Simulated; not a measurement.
## Settings and field gradients in AlClO

Cell: an entry of the Crystallography Open Database (COD), its atoms then relaxed with PBE in this cell.

Space group Pmmn:1 (No. 59); a = 3.6100, b = 3.6200, c = 7.6700 Å.

```
site  Wyckoff  site symmetry       x       y       z
  Al       2b            mm2  0.0000  0.5000  0.1099
  Cl       2a            mm2  0.5000  0.5000  0.3162
   O       2a            mm2  0.5000  0.5000  0.9474
```

One atom of each set is listed.

Reference run. Level of theory: DFT, PBE, plane waves and PAW, scalar-relativistic, 420 eV cutoff, Γ-centred 5×5×3 k-points, Fermi–Dirac smearing 0.02 eV.

It gives V_zz (10²¹ V/m²) Cl 12.59 (η 0.91), O -4.25 (η 0.92), Al -4.08 (η 0.29). Each of these runs changes the input as listed (caps on SCF iterations aside):

A. basis.ecutwfc: not typed → 250 eV
B. scf.lower_state_search: not typed → light; hamiltonian.dispersion: not typed → d4; scf.algorithm: not typed → density_mixing

Question: How does each run end, and how far do the gradients move?

Answer: 

```
run   Cl V_zz (η)    O V_zz (η)   Al V_zz (η)  largest change of a gradient tensor, all atoms                                         note
  A  12.53 (0.92)  -3.65 (0.85)  -4.05 (0.29)                                            0.69  converged; cutoff below the recommended one
  B  12.59 (0.91)  -4.25 (0.92)  -4.08 (0.29)                                            0.00                                    converged
```

Run A moves them most, on O (V_zz from -4.25 to -3.65).

On the reference run: At this cell the PBE pressure is -7 GPa (principal stresses up to 16 GPa in size), so it isn't the equilibrium cell of PBE. The entry's cell may itself be off.

Run times: 3 timed runs behind this (inputs of 6 atoms) needed 1.9 to 7.3 s of wall time each, on one thread of Intel Xeon 6975P-C (Granite Rapids). Launch command: `dft run input.yaml --threads 1 --pin off --max-ram 2560MiB --backend cpu --events-out ev --progress --plain --runs-dir out`. The hosts were shared with other jobs. The program was a development build.
